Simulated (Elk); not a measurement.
# ZnS (F-43m) in Elk: further runs, part 2 of 2

Elk 11.2.3 (patched build). Earlier steps stand in the parts before.

## Step 3: Equation of state, PBEsol, 18.94 Å³/atom (volume scaled by 0.96)

elk.in reads:

```
tasks
  0

xctype
  22

rgkmax
  10.0

gmaxvr
  20.0

lmaxapw
  10

lmaxo
  8

nrmtscf
  1.5

nxlo
  2

lorbcnd
  .true.

nempty
  8

epspot
  1e-06

epsengy
  1e-05

maxscl
  120

stype
  3

swidth
  0.001837466

tforce
  .true.

sppath
  './'

avec
  0.00000000000 5.03703098883 5.03703098883
  5.03703098883 0.00000000000 5.03703098883
  5.03703098883 5.03703098883 0.00000000000

atoms
  2
  'Zn.in'
  1
  0.7500000000 0.7500000000 0.7500000000   0.000 0.000 0.000
  'S.in'
  1
  0.0000000000 0.0000000000 0.0000000000   0.000 0.000 0.000

ngridk
  9 9 9
```

Zn.in reads:

```
 'Zn'                                       : spsymb
 'zinc'                                     : spname
  -30.0000                                  : spzn
   119233.3130                              : spmass
  0.365148E-06    2.1600    37.9880    500    : rminsp, rmt, rmaxsp, nrmt
  10                                        : nstsp
   1   0   1   2.00000  T                   : nsp, lsp, ksp, occsp, spcore
   2   0   1   2.00000  T
   2   1   1   2.00000  T
   2   1   2   4.00000  T
   3   0   1   2.00000  T
   3   1   1   2.00000  F
   3   1   2   4.00000  F
   3   2   2   4.00000  F
   3   2   3   6.00000  F
   4   0   1   2.00000  F
   1                                        : apword
    0.1500   0  F                           : apwe0, apwdm, apwve
   0                                        : nlx
   5                                        : nlorb
   0   2                                    : lorbl, lorbord
    0.1500   0  F                           : lorbe0, lorbdm, lorbve
    0.1500   1  F
   1   2                                    : lorbl, lorbord
    0.1500   0  F                           : lorbe0, lorbdm, lorbve
    0.1500   1  F
   2   2                                    : lorbl, lorbord
    0.1500   0  F                           : lorbe0, lorbdm, lorbve
    0.1500   1  F
   1   2                                    : lorbl, lorbord
    0.1500   0  F                           : lorbe0, lorbdm, lorbve
   -3.0221   0  T
   2   2                                    : lorbl, lorbord
    0.1500   0  F                           : lorbe0, lorbdm, lorbve
   -0.3778   0  T
```

S.in reads:

```
 'S'                                        : spsymb
 'sulphur'                                  : spname
  -16.0000                                  : spzn
   58450.91931                              : spmass
  0.500000E-06    1.9800    35.5775    400    : rminsp, rmt, rmaxsp, nrmt
   7                                        : nstsp
   1   0   1   2.00000  T                   : nsp, lsp, ksp, occsp, spcore
   2   0   1   2.00000  T
   2   1   1   2.00000  T
   2   1   2   4.00000  T
   3   0   1   2.00000  F
   3   1   1   2.00000  F
   3   1   2   2.00000  F
   1                                        : apword
    0.1500   0  F                           : apwe0, apwdm, apwve
   0                                        : nlx
  4    : nlorb
   0   2                                    : lorbl, lorbord
    0.1500   0  F                           : lorbe0, lorbdm, lorbve
    0.1500   1  F
   1   2                                    : lorbl, lorbord
    0.1500   0  F                           : lorbe0, lorbdm, lorbve
    0.1500   1  F
   0   2                                    : lorbl, lorbord
    0.1500   0  F                           : lorbe0, lorbdm, lorbve
   -0.6346   0  T
   2   2
    0.3000   0  F
    0.3000   1  F
```

Potentials or basis: APW+lo converged.

The run is started by

```sh
OMP_NUM_THREADS=2 elk
```

Run time: 3.1 min. Hardware: 2 threads of Arm Neoverse V2, shared host; peak memory 0.21 GiB.

Results (log left out):

| Item | Value |
| --- | --- |
| Free energy | -59683.8948 eV |
| Band gap on the k mesh | 2.15 eV, direct |

Caveat: some core charge leaks from the spheres.

## Step 4: Equation of state, PBEsol, 19.33 Å³/atom (volume scaled by 0.98)

elk.in, as its differences from that of step 3:

```diff
@@ -52,5 +52,5 @@
 avec
-  0.00000000000 5.03703098883 5.03703098883
-  5.03703098883 0.00000000000 5.03703098883
-  5.03703098883 5.03703098883 0.00000000000
+  0.00000000000 5.07177023141 5.07177023141
+  5.07177023141 0.00000000000 5.07177023141
+  5.07177023141 5.07177023141 0.00000000000
```

Zn.in is that of step 3.

S.in is that of step 3.

The run is started by

```sh
OMP_NUM_THREADS=2 elk
```

Wall time 3.2 min (2 threads of Arm Neoverse V2, shared host); peak memory 0.21 GiB.

The run converged. Its results:

```yaml
Free_energy: -59683.8965 eV
Band_gap_on_the_k_mesh: 2.06 eV, direct
```

Caveat: some core charge leaks from the spheres.

## Step 5: Equation of state, PBEsol, 19.73 Å³/atom

elk.in, as its differences from that of step 4:

```diff
@@ -52,5 +52,5 @@
 avec
-  0.00000000000 5.07177023141 5.07177023141
-  5.07177023141 0.00000000000 5.07177023141
-  5.07177023141 5.07177023141 0.00000000000
+  0.00000000000 5.10603998874 5.10603998874
+  5.10603998874 0.00000000000 5.10603998874
+  5.10603998874 5.10603998874 0.00000000000
```

Zn.in is that of step 4.

S.in is that of step 4.

The run is started by

```sh
OMP_NUM_THREADS=2 elk
```

Wall time 3.1 min (2 threads of Arm Neoverse V2, shared host); peak memory 0.21 GiB.

Results (log left out):

```
Free energy            : -59683.8905 eV
Band gap on the k mesh : 1.97 eV, direct
```

Caveat: some core charge leaks from the spheres.

## Step 6: Equation of state, PBEsol, 20.12 Å³/atom (volume scaled by 1.02)

elk.in, as its differences from that of step 5:

```diff
@@ -52,5 +52,5 @@
 avec
-  0.00000000000 5.10603998874 5.10603998874
-  5.10603998874 0.00000000000 5.10603998874
-  5.10603998874 5.10603998874 0.00000000000
+  0.00000000000 5.13985580853 5.13985580853
+  5.13985580853 0.00000000000 5.13985580853
+  5.13985580853 5.13985580853 0.00000000000
```

Zn.in is that of step 5.

S.in is that of step 5.

Potentials or basis: APW+lo converged.

The run is started by

```sh
OMP_NUM_THREADS=2 elk
```

Run time: 3.2 min. Hardware: 2 threads of Arm Neoverse V2, shared host; peak memory 0.22 GiB.

It converged, with:

```yaml
Free_energy: -59683.8775 eV
Band_gap_on_the_k_mesh: 1.89 eV, direct
```

Caveat: some core charge leaks from the spheres.

## Step 7: Equation of state, PBEsol, 20.52 Å³/atom (volume scaled by 1.04)

elk.in, as its differences from that of step 6:

```diff
@@ -52,5 +52,5 @@
 avec
-  0.00000000000 5.13985580853 5.13985580853
-  5.13985580853 0.00000000000 5.13985580853
-  5.13985580853 5.13985580853 0.00000000000
+  0.00000000000 5.17323243083 5.17323243083
+  5.17323243083 0.00000000000 5.17323243083
+  5.17323243083 5.17323243083 0.00000000000
```

Zn.in is that of step 6.

S.in is that of step 6.

The run is started by

```sh
OMP_NUM_THREADS=2 elk
```

Wall time 3.3 min (2 threads of Arm Neoverse V2, shared host); peak memory 0.22 GiB.

It converged, with:

- Free energy: -59683.8584 eV
- Band gap on the k mesh: 1.81 eV, direct

Caveat: some core charge leaks from the spheres.

## Step 8: Equation of state, PBEsol, 20.91 Å³/atom (volume scaled by 1.06)

elk.in, as its differences from that of step 7:

```diff
@@ -52,5 +52,5 @@
 avec
-  0.00000000000 5.17323243083 5.17323243083
-  5.17323243083 0.00000000000 5.17323243083
-  5.17323243083 5.17323243083 0.00000000000
+  0.00000000000 5.20618384435 5.20618384435
+  5.20618384435 0.00000000000 5.20618384435
+  5.20618384435 5.20618384435 0.00000000000
```

Zn.in is that of step 7.

S.in is that of step 7.

The run is started by

```sh
OMP_NUM_THREADS=2 elk
```

Wall time 3.5 min (2 threads of Arm Neoverse V2, shared host); peak memory 0.22 GiB.

It converged, with:

```yaml
Free_energy: -59683.8338 eV
Band_gap_on_the_k_mesh: 1.73 eV, direct
```

Caveat: some core charge leaks from the spheres.

## Step 9: Equation of state, PBEsol

Potentials or basis: APW+lo converged.

No new run: the results of the series are fitted here.

What came out:

- Equilibrium volume: 19.22 Å³/atom
- Bulk modulus: 79 GPa
- Pressure derivative of the bulk modulus: 4.5

Energy against volume, from the lowest point:
```csv
volume (Å³/atom),energy (meV/atom)
18.543,6.01
18.938,0.83
19.332,0.00
19.727,3.02
20.121,9.48
20.516,19.04
20.910,31.37
```

## Step 10: Against experiment

Step 9. A measured bulk modulus of ZnS is 76.9 GPa (quoted in “Electronic, vibrational, and thermodynamic properties of ZnS (zincblende and rocksalt structure)”, 2009, arxiv:0911.5022); the calculated 79 GPa misses it by +2.6 %. The fit is for a static lattice scaled at fixed shape and fixed fractional positions.
